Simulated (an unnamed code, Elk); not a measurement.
# MgSe: the valence top measured from core levels

```
CELL_PARAMETERS angstrom
0.00000 2.73372 2.73372
2.73372 0.00000 2.73372
2.73372 2.73372 0.00000
ATOMIC_POSITIONS crystal
Mg 0.00000 0.00000 0.00000
Se 0.50000 0.50000 0.50000
```

Atoms are numbered in the order listed.

Structure from Materials Project entry mp-10760 (possibly hypothetical), not relaxed further.

These are results of DFT, PBE, all-electron APW+lo, Dirac cores, scalar-relativistic bands in Elk 11.2.3 with local patches, not measurements.

Settings: a Γ-centred 8×8×8 k mesh, Fermi–Dirac smearing of 0.0136 eV, R·Kmax = 8 on the mean sphere radius, lmax = 10, no spin polarisation; local orbitals for empty d or f shells were added to the species files; the unnamed code's LAPW agrees with Elk's plain run of this crystal within 0.15 eV in the gap (where the two part, Elk's levels and gaps are left out).

The cell is scaled evenly. Fractional coordinates are held (clamped ions).

Sphere radii are held at Mg 2.20, Se 2.40 bohr; cores are solved by the Dirac equation on point nuclei.

Only quantities that a quadratic follows smoothly over the whole series are listed; rougher ones are left out.

```tsv
ln(V/Vcell)	Mg 1s below the valence top (eV)	Se 3p3/2 below the valence top (eV)
-0.0619	1254.990	144.163
-0.0408	1255.033	144.140
-0.0202	1255.076	144.119
-0.0101	1255.098	144.109
0.0000	1255.120	144.099
0.0198	1255.164	144.081
0.0392	1255.209	144.065
0.0583	1255.255	144.050
```

Fit the series: how does the valence top move against each core level?

Least-squares fits y = p0 + p1 x + p2 x² to the rows give Mg 1s below the valence top (eV): p1 = 2.21, p2 = 1.8; Se 3p3/2 below the valence top (eV): p1 = -0.936, p2 = 1.6. Were the core levels fixed on an absolute scale, p1 would be the deformation potential of the valence top; they shift too, and differently on each atom.

One run, at ln(V/Vcell) = 0.0100, is withheld. Predict its row.

The fits give 1255.142, 144.090; the run gave 1255.142, 144.090.

Wall time of the runs with 2 atoms in the input: unnamed code, 7.8 s on one thread (processor not recorded). The times give a sense of scale. Some hosts were shared, so the times are rough. The unnamed code was a development build.
